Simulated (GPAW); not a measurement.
Crystal: CuF2.

```
CELL_PARAMETERS angstrom
3.74701 0.00000 0.00000
0.00000 3.74701 0.00000
0.00000 0.00000 3.60731
ATOMIC_POSITIONS crystal
Cu 0.00000 0.00000 0.00000
F 0.00000 0.50000 0.00000
F 0.50000 0.00000 0.00000
```

The cell comes from a database or a generator and needn't be the stable form of this composition.

Base run:

| Property | Result |
| --- | --- |
| Program | GPAW 26.7.0 |
| Functional | PBEsol |
| Potentials or basis | PAW data sets generated in the run's folder for this functional |
| Cutoff | 800 eV |
| Basis | pw |
| k mesh | 7 × 7 × 7 |
| Occupations | fermi-dirac, width 0.05 eV |
| Spin | no spin polarisation |
| Hubbard terms | Cu d U = 1 eV |

Its results: pressure -2.9 GPa.

Question: The run is repeated on the same cell with these changes: hubbard terms from Cu d U = 1 eV to Cu d U = 8 eV. What comes out?

Answer: Pressure -3.4 GPa.

Caveats: with these Cu and Au data sets, volumes or pressures lay over 1.5 % or 2 GPa off other programs in two to four cells of ten; an odd number of electrons without spin polarisation forces a metal; a magnetic or distorted state may lie lower; the run has no spin polarisation; U without spin polarisation on a metal has little footing.

Time and hardware: two timed runs behind this (PBEsol+U band structure; inputs of 3 atoms) took 49 s of wall time each, on one thread of AMD EPYC 7R43 (Zen 3). The hosts were shared, so the times are rough.
